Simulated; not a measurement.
## CsH: zone-centre modes at 22 GPa

Level of theory: DFT PBEsol, scalar-relativistic, plane waves, PAW. Settings: 420 eV plane-wave cutoff, Γ-centred 8×8×8 mesh, fixed occupations. No spin polarisation. Phonons by linear response, acoustic sum rule imposed.

The cell, relaxed at 22 GPa:
```xyz
2
Lattice="3.1807 0.0000 0.0000 0.0000 3.1807 0.0000 0.0000 0.0000 3.1807" Properties=species:S:1:pos:R:3 pbc="T T T"
Cs    0.0000    0.0000    0.0000
H     1.5903    1.5903    1.5903
```

 Other phases may be more stable at this pressure. The run warned that the force constants aren't converged on this k mesh, so the frequencies and all that is formed from them are rough.

(1) Is this structure stable against zone-centre distortions?

(2) List the optical modes at Γ without the LO field (i marks imaginary ones).

## Answers

(1) Yes, at Γ: no optical mode is imaginary. Strains and other wave vectors aren't tested by this run.

(2)
```
frequency (cm⁻¹) degeneracy IR intensity of the level ((D/Å)²/amu)
             798           3                                   99.69
```

This CsCl-type form isn't the usual stable structure of the compound at low pressure.

Cost: the PBEsol phonon run behind this took 16 s on one thread (processor not recorded). The program was a development build.
